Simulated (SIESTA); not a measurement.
Ac:

```
Ac
1.0
     0.00000    2.65550    2.65550
     2.65550    0.00000    2.65550
     2.65550    2.65550    0.00000
Ac
1
Direct
  0.00000 0.00000 0.00000
```

- Program: SIESTA 5.4.2
- Task: relaxation of cell and atoms
- Functional: vdW-DF-cx
- Potentials or basis: unnamed-code NC actinides (PBE files)
- Basis: DZP (energy shift 0.003 Ry; two zetas on semicore shells)
- Grid cutoff: 800 Ry
- Energy shift: 0.003 Ry
- k mesh: 9 × 9 × 9
- Occupations: fermi-dirac, width 0.05 eV
- Spin: no spin polarisation

At the start: pressure 13.3 GPa; volume 37.45 Å³/atom.

Problem. How do energy, volume and symmetry change on relaxing?

Solution. Over 5 steps the energy falls by 146.3 meV/atom and the volume is 42.29 Å³/atom (+12.9 %); space group Fm-3m (No. 225, to 0.05 Å).

The path:
| step | energy change (eV) | largest force (eV/Å) | pressure (GPa) | volume (Å³) |
| --- | --- | --- | --- | --- |
| 1 | 0.0000 | 0.0000 | 13.28 | 37.45 |
| 2 | -0.1409 | 0.0000 | -2.49 | 42.78 |
| 3 | -0.1384 | 0.0000 | 4.73 | 41.79 |
| 4 | -0.1457 | 0.0000 | -1.30 | 42.43 |
| 5 | -0.1463 | 0.0000 | -0.02 | 42.29 |

Final structure:
```
Ac
1.0
     0.00000    2.76523    2.76523
     2.76523    0.00000    2.76523
     2.76523    2.76523    0.00000
Ac
1
Direct
  0.00000 0.00000 0.00000
```

Caveat: short orbitals over semicore shells can move pressures by several GPa; the potentials were made for another functional, which shifts forces and pressure; the basis of atomic orbitals isn't converged, which shifts pressures, moduli and gaps.

Cost: the vdW-DF-cx cell relaxation behind this needed 6.1 min of wall time on one thread of Arm Neoverse V2. The host was shared, so the time is rough.
